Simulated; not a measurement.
Wanted: the native input for a run.

- Task: band structure
- Functional: PBEsol
- Potentials or basis: built-in PAW
- Cutoff: 420 eV (not typed: the program's choice for these potentials)
- k mesh: 4 × 4 × 5
- Occupations: fermi-dirac, width 0.05 eV
- Spin: no spin polarisation
- Path: [["G", "X", "M", "G", "Z", "R", "A", "Z"], ["X", "R"], ["M", "A"]]
- Points for each segment of the path: 10

The system is WO3.

```xyz
8
Lattice="5.3031 0.0000 0.0000 0.0000 5.3031 0.0000 0.0000 0.0000 3.9348" Properties=species:S:1:pos:R:3 pbc="T T T"
W     0.0000    2.6515    0.2613
W     2.6515    0.0000    3.6735
O     0.0000    2.6515    1.9910
O     2.6515    0.0000    1.9438
O     1.3258    1.3258    0.0000
O     3.9773    1.3258    0.0000
O     3.9773    3.9773    0.0000
O     1.3258    3.9773    0.0000
```

The input as run:

input.yaml

```yaml
crystal:
  lattice:
    - [5.3031, 0.0, 0.0]
    - [0.0, 5.3031, 0.0]
    - [0.0, 0.0, 3.9348]
  atoms:
    - { symbol: W, position: [0.0, 0.5, 0.0664] }
    - { symbol: W, position: [0.5, 0.0, 0.9336] }
    - { symbol: O, position: [0.0, 0.5, 0.506] }
    - { symbol: O, position: [0.5, 0.0, 0.494] }
    - { symbol: O, position: [0.25, 0.25, 0.0] }
    - { symbol: O, position: [0.75, 0.25, 0.0] }
    - { symbol: O, position: [0.75, 0.75, 0.0] }
    - { symbol: O, position: [0.25, 0.75, 0.0] }
hamiltonian:
  xc: pbesol
  pseudopotentials: { kind: paw }
kpoints:
  mp_grid: { grid: [4, 4, 5] }
  band_path:
    path:
      - [[0.0, 0.0, 0.0], [0.0, 0.5, 0.0], [0.5, 0.5, 0.0], [0.0, 0.0, 0.0], [0.0, 0.0, 0.5], [0.0, 0.5, 0.5], [0.5, 0.5, 0.5], [0.0, 0.0, 0.5]]
      - [[0.0, 0.5, 0.0], [0.0, 0.5, 0.5]]
      - [[0.5, 0.5, 0.0], [0.5, 0.5, 0.5]]
    npoints: 10
scf:
  occupations: { method: fermi_dirac, width: 0.05 }
  n_extra_bands: 20
output:
  forces: true
  stress: true
  eigenvalues: true
  fatbands: true
```

Potentials or basis: built-in PAW.

Run with:

```console
$ dft run input.yaml --threads 4 --pin off --max-ram 11264MiB --backend cpu --events-out ev --progress --plain --runs-dir out
```

It gave:

| Property | Result |
| --- | --- |
| Pressure | 2.5 GPa |
| Largest force | 0.884 eV/Å |
| Band gap on the k mesh | 0.57 eV, indirect (least direct gap 0.57 eV) |
| Band gap along the path | 0.56 eV, indirect (least direct gap 0.57 eV) |

Caveat: the pressure holds a Pulay correction of +0.7 GPa for the finite cutoff; spin-orbit coupling is left out, which moves the levels of the heavy elements; the cell was measured hot, at 1200 K; the PAW data sets come from PBE, with cores solved anew for the run's functional, which leaves a small shift of forces and pressure.

Wall time 6.4 s on 4 threads of Arm Neoverse V2 (shared host), peak memory 0.54 GiB.
